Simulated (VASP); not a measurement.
# TiB (F-43m) in VASP: single point with PBE

Aim: the single point of TiB with PBE.

All numbers are computed with VASP 6.6.1; they aren't measurements. Logs are shortened: lines on timing, memory, paths and dates and some standing lists are left out, and cuts for length are marked.

## 1. The structure

It takes space group F-43m (No. 216, cubic). The conventional cell has a = 4.202 Å, b = 4.202 Å, c = 4.202 Å, α = 90.00°, β = 90.00°, γ = 90.00°. Around Ti (site symmetry -43m) lie 4 B at 1.82 Å. B (site symmetry -43m) is surrounded by 4 Ti at 1.82 Å.

## 2. Single point, PBE

Contents of INCAR:

```
SYSTEM = TiB
ALGO = Normal
EDIFF = 1E-6
ENCUT = 520
GGA = PE
ISIF = 2
ISMEAR = 0
LASPH = .True.
LCHARG = .False.
LREAL = .False.
LWAVE = .False.
NBANDS = 14
NELM = 60
PREC = Accurate
SIGMA = 0.15
```

Contents of KPOINTS:

```
k-points
0
Gamma
  20 20 20
  0 0 0
```

Contents of POSCAR:

```
TiB
1.0
    0.0000000000      2.1010000000      2.1010000000
    2.1010000000      0.0000000000      2.1010000000
    2.1010000000      2.1010000000      0.0000000000
Ti B
1 1
Direct
    0.7500000000      0.7500000000      0.7500000000
    0.0000000000      0.0000000000      0.0000000000
```

Potentials or basis: VASP PAW PBE potentials, release 64 (Ti_sv, B).

The run is started by

```console
$ cat potpaw_PBE.64/Ti_sv/POTCAR potpaw_PBE.64/B/POTCAR > POTCAR
$ mpirun -np 1 vasp_std > vasp.out
```

OUTCAR:

```text
SYSTEM = TiB
   EDIFF = 1E-6
   ENCUT = 520
   GGA = PE
   ISIF = 2
   ISMEAR = 0
   LASPH = .True.
   LREAL = .False.
   NELM = 60
   PREC = Accurate

 ion  position               nearest neighbor table
   1  0.750  0.750  0.750-   2 1.82   2 1.82   2 1.82   2 1.82
   2  0.000  0.000  0.000-   1 1.82   1 1.82   1 1.82   1 1.82

  LATTYP: Found a face centered cubic cell.
 ALAT       =     4.2020000000

  Lattice vectors:

 A1 = (   0.0000000000,   2.1010000000,   2.1010000000)
 A2 = (   2.1010000000,   0.0000000000,   2.1010000000)
 A3 = (   2.1010000000,   2.1010000000,   0.0000000000)

Analysis of symmetry for initial positions (statically):
=====================================================================
 Subroutine PRICEL returns:
 Original cell was already a primitive cell.

 Routine SETGRP: Setting up the symmetry group for a
 face centered cubic supercell.

 Subroutine GETGRP returns: Found 24 space group operations
 (whereof 24 operations were pure point group operations)
 out of a pool of 48 trial point group operations.

The static configuration has the point symmetry T_d .

Analysis of symmetry for dynamics (positions and initial velocities):
=====================================================================
 Subroutine PRICEL returns:
 Original cell was already a primitive cell.

 Routine SETGRP: Setting up the symmetry group for a
 face centered cubic supercell.

 Subroutine GETGRP returns: Found 24 space group operations
 (whereof 24 operations were pure point group operations)
 out of a pool of 48 trial point group operations.

The dynamic configuration has the point symmetry T_d .

 Subroutine INISYM returns: Found 24 space group operations
 (whereof 24 operations are pure point group operations),
 and found     1 'primitive' translations

----------------------------------------------------------------------------------------

                                     Primitive cell

  volume of cell :      18.5485

  direct lattice vectors                    reciprocal lattice vectors
     0.000000000  2.101000000  2.101000000    -0.237981913  0.237981913  0.237981913
     2.101000000  0.000000000  2.101000000     0.237981913 -0.237981913  0.237981913
     2.101000000  2.101000000  0.000000000     0.237981913  0.237981913 -0.237981913

  length of vectors
     2.971262695  2.971262695  2.971262695     0.412196765  0.412196765  0.412196765

  position of ions in fractional coordinates (direct lattice)
     0.750000000  0.750000000  0.750000000
     0.000000000  0.000000000  0.000000000

  ion indices of the primitive-cell ions
   primitive index   ion index
                 1           1
                 2           2
[... 87 lines left out ...]
   ISMEAR =     0;   SIGMA  =   0.15  broadening in eV -4-tet -1-fermi 0-gaus
   EFERMI_NEDOS =   21; number of points for ismear=-14 and -15
   IALGO  =     38    algorithm
   IMIX   =      4    mixing-type and parameters
     AMIX     =   0.40;   BMIX     =  1.00
     AMIX_MAG =   1.60;   BMIX_MAG =  1.00
  volume/ion in A,a.u.               =       9.27        62.59
  Fermi-wavevector in a.u.,A,eV,Ry     =   1.525232  2.882270 31.651671  2.326332
  Thomas-Fermi vector in A             =   2.633430
   LORBIT       =      0    0 simple, 1 ext, 2 COOP (PROOUT), +10 PAW based schemes
   GGA     = PE    functional components
   LHFCALC =     F    Hartree Fock is set to
   AEXX    =    0.0000 exact exchange contribution
   IVDW    =     0    specifies the selected vdW correction
   LEPSILON=     F    determine dielectric tensor
   LRPA    =     F    only Hartree local field effects (RPA)
 non-spin polarized calculation
 Gauss-broadening in eV      SIGMA  =   0.15
  energy-cutoff  :      520.00
  volume of cell :       18.55
 maximum number of plane-waves:       531
 NGX is ok and might be reduce to    24
   NGX = 11   NGY = 11   NGZ = 11

 number of electron      14.9999998 magnetization

 Free energy of the ion-electron system (eV)
  ---------------------------------------------------
  ext. energy  EPLUGINS =         0.00000000
  ---------------------------------------------------
  free energy    TOTEN  =       -10.03405956 eV

  energy without entropy =      -10.02535402  energy(sigma->0) =      -10.02970679

 E-fermi :   9.3004     XC(G=0): -12.7628

 val. band max:        9.2828486662   @ k =  -0.4500   0.2500   0.0000
 cond. band min:       9.3080859220   @ k =  -0.3000   0.3000   0.0500
 fundamental gap:      0.0252372558
 Fermi energy:         9.3004135634

 k-point     1 :       0.0000    0.0000    0.0000
  band No.  band energies     occupation
      1     -45.5531      2.00000
      2     -21.6509      2.00000
      3     -21.6509      2.00000
      4     -21.6509      2.00000
      5       0.2657      2.00000
      6       7.3695      2.00000
      7       7.3695      2.00000
      8       7.3695      2.00000
      9      12.5958      0.00000
     10      12.5958      0.00000
     11      21.5736      0.00000
     12      22.0586      0.00000
     13      22.0586      0.00000
     14      22.0586      0.00000
[... 377 lines left out ...]
      1     -45.4549      2.00000
      2     -22.3041      2.00000
      3     -21.7692      2.00000
      4     -21.7428      2.00000
      5       3.0904      2.00000
      6       6.7151      2.00000
      7       8.0332      2.00000
      8       8.1058      2.00000
      9      12.6549      0.00000
     10      13.1874      0.00000
     11      16.4686      0.00000
     12      20.0122      0.00000
     13      20.5992      0.00000
     14      22.1221      0.00000

 [... further k-points ...]

------------------------ aborting loop because EDIFF is reached ----------------------------------------

  FORCE on cell =-STRESS in cart. coord.  units (eV):
  Direction    XX          YY          ZZ          XY          YZ          ZX
  --------------------------------------------------------------------------------------
  -------------------------------------------------------------------------------------
  Total       13.8404872     13.8404872     13.8404872      0.0000000      0.0000000      0.0000000
  in kB     1195.5116353   1195.5116353   1195.5116353      0.0000000      0.0000000      0.0000000
  external PRESSURE =    1195.5116353 kB  Pullay stress =       0.0000000 kB

 VOLUME and BASIS-vectors are now :
 -----------------------------------------------------------------------------
  energy-cutoff  :      520.00
  volume of cell :       18.55
      direct lattice vectors                 reciprocal lattice vectors
     0.000000000  2.101000000  2.101000000    -0.237981913  0.237981913  0.237981913
     2.101000000  0.000000000  2.101000000     0.237981913 -0.237981913  0.237981913
     2.101000000  2.101000000  0.000000000     0.237981913  0.237981913 -0.237981913

 POSITION                                       TOTAL-FORCE (eV/Angst)
 -----------------------------------------------------------------------------------
      3.15150      3.15150      3.15150         0.000000     -0.000000     -0.000000
      0.00000      0.00000      0.00000        -0.000000      0.000000      0.000000
 -----------------------------------------------------------------------------------
    total drift:                                0.000001      0.000001      0.000001

  FREE ENERGIE OF THE ION-ELECTRON SYSTEM (eV)
  ---------------------------------------------------
  free  energy   TOTEN  =       -10.0340595621 eV

  energy  without entropy=      -10.0253540190  energy(sigma->0) =      -10.02970679
```

Wall time 23 s (1 thread of Intel Xeon 6975P-C (Granite Rapids), shared host); peak memory 0.19 GiB.

What came out:

```
Free energy            : -10.0341 eV
Pressure               : 119.6 GPa
Band gap on the k mesh : none (metal or under the smearing width)
```

Levels at points of the mesh, in eV from the Fermi level:
| k point | band 6 | band 7 | band 8 | band 9 | band 10 | band 11 |
| --- | --- | --- | --- | --- | --- | --- |
| (0.00, 0.00, 0.00) | -1.93 | -1.93 | -1.93 | 3.30 | 3.30 | 12.27 |
| (0.50, 0.00, 0.00) | -2.48 | -1.23 | -1.23 | 4.20 | 4.20 | 5.92 |
| (0.50, 0.50, 0.00) | -4.30 | 1.07 | 1.90 | 1.90 | 4.76 | 6.13 |

Caveat: the pressure on the cell as given is tens of GPa.
